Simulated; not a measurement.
## How the gradients follow the element M in Li8TiO6 and its analogues

Computed with an electronic-structure code: DFT, PBE, plane waves and PAW, scalar-relativistic, 420 eV cutoff. The cells come from the Materials Project (computed, not necessarily observed phases), with the atoms as given or relaxed (PBE, cell held). Calculated pressures reach 3 GPa in size and forces 0.5 eV/Å in them. Spin–orbit coupling is left out, which moves gradients at and beside heavy atoms (Hf) by some per cent and at some sites by far more. All compounds take space group P6_3cm with the same Wyckoff sites and nearly the same cell shape, and differ in the element M (Ti, Hf, Zr). Sites are named by their Wyckoff letter. V_zz in 10²¹ V/m².

```json
{"M": "Ti", "compound": "Li8TiO6", "source": "MP, relaxed", "cell edges (Å)": "5.515, 10.674", "first shell of O on a": "1 Ti at 1.85 Å, 6 Li at 2.02–2.26 Å", "O on a: V_zz (η)": "0.32 (0.00)", "O on c: V_zz (η)": "1.11 (0.45)", "M on a: V_zz (η)": "3.37 (0.00)"}
{"M": "Hf", "compound": "Li8HfO6", "source": "MP", "cell edges (Å)": "5.723, 10.911", "first shell of O on a": "1 Hf at 1.98 Å, 6 Li at 2.10–2.40 Å", "O on a: V_zz (η)": "?", "O on c: V_zz (η)": "?", "M on a: V_zz (η)": "?"}
{"M": "Zr", "compound": "Li8ZrO6", "source": "MP", "cell edges (Å)": "5.750, 10.906", "first shell of O on a": "1 Zr at 2.01 Å, 6 Li at 2.10–2.42 Å", "O on a: V_zz (η)": "-0.20 (0.00)", "O on c: V_zz (η)": "1.50 (0.18)", "M on a: V_zz (η)": "8.06 (0.00)"}
```

Problem. Estimate the values withheld for Li8HfO6.

Solution. O on a: -0.16 (0.00); O on c: 1.47 (0.28); Hf on a: 17.77 (0.00).

Timing: 3 timed runs behind this (inputs of 30 atoms) needed 24 to 67 s of wall time each, on one thread of Intel Xeon 6975P-C (Granite Rapids) or Intel Xeon Platinum 8488C (Sapphire Rapids). Launch command: `dft run input.yaml --threads 1 --pin off --max-ram 2560MiB --backend cpu --events-out ev --progress --plain --runs-dir out`. The hosts were shared, and the program was a development build.
